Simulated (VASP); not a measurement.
SnPd3: single point with PBE

SnPd3:

```xyz
4
Lattice="4.0434 0.0000 0.0000 0.0000 4.0434 0.0000 0.0000 0.0000 4.0434" Properties=species:S:1:pos:R:3 pbc="T T T"
Sn    0.0000    0.0000    0.0000
Pd    2.0217    2.0217    0.0000
Pd    0.0000    2.0217    2.0217
Pd    2.0217    0.0000    2.0217
```

```
Program             : VASP 6.6.1
Task                : single point
Functional          : PBE
Potentials or basis : VASP PAW PBE potentials, release 64 (Sn_d, Pd)
Cutoff              : 520 eV
k mesh              : 6 × 6 × 6
Occupations         : gaussian, width 0.1 eV
Spin                : no spin polarisation
```

The pressure is -0.4 GPa. The band gap on the k mesh is none (metal or under the smearing width).

Levels at points of the mesh, in eV from the Fermi level:
| k point | band 20 | band 21 | band 22 | band 23 | band 24 | band 25 |
| --- | --- | --- | --- | --- | --- | --- |
| (0.00, 0.00, 0.00) | -0.14 | -0.14 | -0.09 | -0.09 | -0.09 | 3.72 |
| (0.50, 0.00, 0.00) | -1.65 | -0.93 | -0.09 | 3.83 | 3.90 | 3.90 |
| (0.50, 0.50, 0.00) | -1.41 | -1.19 | -1.03 | 0.83 | 0.83 | 5.89 |
| (0.50, 0.50, 0.50) | -1.67 | -0.41 | -0.41 | -0.41 | 0.67 | 0.74 |

Run time: 20 s on 1 thread of AMD EPYC 9R14 (Zen 4), with other jobs on the host, peak memory 0.15 GiB.
